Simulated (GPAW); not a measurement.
## Pt3Ag: energy against volume and a worked fit

```yaml
crystal:
  lattice:
    - [3.90000, 0.00000, 0.00000]
    - [0.00000, 3.90000, 0.00000]
    - [0.00000, 0.00000, 3.90000]
  atoms:
    - { symbol: Pt, position: [0.50000, 0.50000, 0.00000] }
    - { symbol: Pt, position: [0.50000, 0.00000, 0.50000] }
    - { symbol: Pt, position: [0.00000, 0.50000, 0.50000] }
    - { symbol: Ag, position: [0.00000, 0.00000, 0.00000] }
```

The cell was scaled at fixed shape and fractions and run with GPAW, the program's PAW data sets (release 1.2.1) made for this functional, cutoff 600 eV; LDA, k mesh 7 × 7 × 7 on the cell of 4 atoms, fermi-dirac occupations of 0.05 eV, no spin polarisation, no spin-orbit coupling. Energies are those that the program minimises, any entropy of the smearing included. For a metal such a mesh isn't converged to the digits shown.

| V (Å³/atom) | energy over the lowest row (meV/atom) |
| --- | --- |
| 13.9400 | 58.81 |
| 14.2366 | ? |
| 14.5332 | 7.93 |
| 14.8298 | 0.00 |
| 15.1263 | 1.92 |
| 15.4229 | 12.51 |
| 15.7195 | 30.73 |

Q: Fit the third-order Birch-Murnaghan form, give V0, B0 and B′, and predict the energy left open.

A: With y = (V0/V)^(2/3), E = E0 + (9 V0 B0/16) [(y - 1)³ B′ + (y - 1)² (6 - 4y)]. Least squares through the rows shown give V0 = 14.9157 Å³/atom, E0 = -0.40 meV, B0 = 257.5 GPa (1 eV/Å³ = 160.218 GPa) and B′ = 5.38, with a largest miss of 0.02 meV. At V = 14.2366 the form with these constants gives 27.03 meV; the run gave 27.04 meV an atom.

Cost: the LDA equation of state behind this (4 atoms in its input) took 4.6 min of wall time on one thread of Arm Neoverse V2. The host was shared with other jobs.
